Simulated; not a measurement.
## CuPt under changes of volume

One of the cells (13.644 Å³/atom); the others are scaled copies at fixed shape and fractional positions:

```
Pt Cu
1.0
     1.36230    0.78652    4.24445
    -1.36230    0.78652    4.24445
     0.00000   -1.57305    4.24445
Pt Cu
1 1
Direct
  0.50000 0.50000 0.50000
  0.00000 0.00000 0.00000
```

The cell comes from a database or a generator and needn't be the stable form of this composition.

- Program: an electronic-structure code
- Functional: PBEsol
- Potentials or basis: all-electron LAPW, scalar-relativistic
- Cutoff: 288 eV (chosen from the basis error)
- Basis error allowed: 0.001 eV/atom
- k mesh: 11 × 11 × 11
- Occupations: fermi-dirac, width 0.05 eV
- Spin: no spin polarisation

```csv
volume (Å³/atom),energy over the lowest point (meV/atom),pressure (GPa)
12.825,19.35,11.3
13.098,5.10,5.6
13.371,0.00,0.5
13.644,2.96,-3.9
13.916,?,?
14.189,29.30,-11.3
14.462,51.09,-14.3
```

Q: What does the run at 13.916 Å³/atom give?

A: Energy over the lowest point 13.01 meV/atom; pressure -7.8 GPa.

Worked out: A Birch-Murnaghan fit of order 3 (a polynomial in V^(-2/3)) to the other rows has its minimum at 13.40 Å³/atom with B0 = V·E''(V) = 229 GPa and B' = 5.2 at fixed shape and positions, which overstates the stiffness. It gives 12.99 meV/atom at 13.916 Å³/atom, against the run's 13.01, and -dE/dV = -7.8 GPa, against -7.8.

Energies are extrapolated to zero smearing.

Cost: 7 timed runs behind this (PBEsol single point; inputs of 2 atoms) needed 50 to 72 s of wall time each (median 56 s), on one thread of Intel Xeon at 2.7 GHz. Launch command: `dft run input.yaml --threads 1 --pin off --max-ram 3072MiB --backend cpu --events-out ev --progress --plain --runs-dir out`. The hosts were shared, so the times are rough. The program was a development build.
